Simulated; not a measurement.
MnPt under changes of volume

One of the cells (14.656 Å³/atom); the others are scaled copies at fixed shape and fractional positions:

```
Pt Mn
1.0
     2.83000    0.00000    0.00000
     0.00000    2.83000    0.00000
     0.00000    0.00000    3.66000
Pt Mn
1 1
Direct
  0.50000 0.50000 0.50000
  0.00000 0.00000 0.00000
```

| Quantity | Value |
| --- | --- |
| Program | unnamed code |
| Functional | r2SCAN |
| Potentials or basis | built-in PAW |
| Cutoff | 500 eV (not typed: the program's choice for these potentials) |
| k mesh | 9 × 9 × 7 |
| Occupations | fermi-dirac, width 0.05 eV |
| Spin | collinear spin, ferromagnetic start |
| Starting moments | [0.0, 4.0] μB |

```tsv
volume (Å³/atom)	energy over the lowest point (meV/atom)	pressure (GPa)	moment (μB per cell)
13.777	66.67	19.1	4.36
14.070	36.76	13.6	4.37
14.363	16.36	8.7	4.39
14.656	?	?	?
14.949	0.00	0.5	4.42
15.243	2.23	-2.9	4.43
15.536	10.35	-5.9	4.45
```

What does the run at 14.656 Å³/atom give?

Energy over the lowest point 4.42 meV/atom; pressure 4.4 GPa; moment 4.41 μB per cell.

Worked out: A Birch-Murnaghan fit of order 3 (a polynomial in V^(-2/3)) to the other rows has its minimum at 14.99 Å³/atom with B0 = V·E''(V) = 182 GPa and B' = 5.1 at fixed shape and positions, which overstates the stiffness. It gives 4.44 meV/atom at 14.656 Å³/atom, against the run's 4.42, and -dE/dV = 4.4 GPa, against 4.4. A straight line through the other rows of the moment, of slope 0.0512 μB per Å³/atom, gives 4.40 μB, against the run's 4.41.

Energies are extrapolated to zero smearing.

Caveats: the magnetic or orbital state may not be the lowest; the PAW data sets come from PBE, with cores solved anew for the run's functional, which leaves a small shift of forces and pressure.

Run times: 7 timed runs behind this (r2SCAN single point; inputs of 2 atoms) took 6.2 to 8.7 s of wall time each (median 7.1 s), on 2 threads of Intel Xeon Platinum 8488C (Sapphire Rapids). Launch command: `dft run input.yaml --threads 2 --pin off --max-ram 5632MiB --backend cpu --events-out ev --progress --plain --runs-dir out`. The hosts were shared, and the program was a development build.
